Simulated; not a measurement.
A crystal relaxed with r2SCAN has space group C2 (No. 5) and a = 13.637 Å, b = 5.544 Å, c = 8.400 Å, β = 108.8°.

```tsv
atom	site	x	y	z
Rb	2a	0.0000	0.0523	0.0000
Au	2b	0.0000	0.2205	0.5000
I	4c	0.8217	0.4775	0.1673
I	4c	0.6542	0.0266	0.3450
Xx	4c	0.8992	0.2023	0.2696
Xx	4c	0.7023	0.3869	0.1973
Xx	4c	0.8012	0.3525	0.9604
Xx	4c	0.5294	0.0997	0.1998
Xx	4c	0.6501	0.1885	0.5290
Xx	4c	0.6183	0.7175	0.4087
```

r2SCAN gives an indirect gap of 2.64 eV, from k = (-1/8, 0.104, -1/2) to M₂; the least direct gap is 2.72 eV at V₂. A second conduction valley, at Y₂, lies only 16 meV higher, so their order isn't settled. With HSE06 the valence top lies at k = (1/4, 1/4, -1/2) and the conduction bottom at M₂, 3.73 eV higher; the smallest vertical gap, at M₂, is 3.76 eV. A second conduction valley, at Y₂, lies only 12 meV higher, so their order isn't settled. Meshes: r2SCAN 6×6×4, HSE06 4×4×2. r2SCAN's ε∞ is 4.1, 3.3 and 4.4 along x, y and z.

Question: Which element is Xx?
A. O
B. Te
C. Se
D. S

Answer: A. Xx is O: RbAuO12I4 (C2) from a database of computed structures. Rb has 12 O at 2.87–3.43 Å; Au has 4 O at 1.98–2.00 Å; I has 3 O at 1.80–1.90 Å; I has 3 O at 1.79–1.91 Å; O has 1 I at 1.90 Å and 1 Au at 1.98 Å and 1 Rb at 3.12 Å; O has 1 I at 1.80 Å and 1 Rb at 2.87 Å; O has 1 I at 1.81 Å and 1 Rb at 3.11 Å; O has 1 I at 1.79 Å and 2 Rb at 2.97–3.43 Å (further sites aren't listed).

(Simulation; spin polarisation is off.)

No spin-orbit coupling is included; it can move band edges with weight on the heavy atoms by tenths of an eV.

Where an edge lies off the special points, it is a point of the mesh or the k point where a search put PBE's edge or least direct gap, reused for the other functionals, whose own edges may lie a little apart.

Coordinates of k points refer to the reciprocal vectors of the primitive cell of the runs.

The meshes of the hybrids are coarse, so their gaps aren't converged to the digits shown.

For a response run the program warns that the ground state's bands aren't all converged, so ε∞ carries an extra error.

Timing: 7 timed runs behind this (inputs of 18 atoms) took 15 s to 2.4 min of wall time each (median 1.8 min), on one NVIDIA H100 GPU, with 4 threads of AMD EPYC 7R13 (Zen 3). Among them: PBE band structure, 15 s; r2SCAN single point, 17 s; r2SCAN relaxation, 51 s; PBE relaxation, 1.8 min; HSE06 single point, 2.2 min. This isn't a like-for-like benchmark. The hosts were shared with other jobs. The program was a development build.
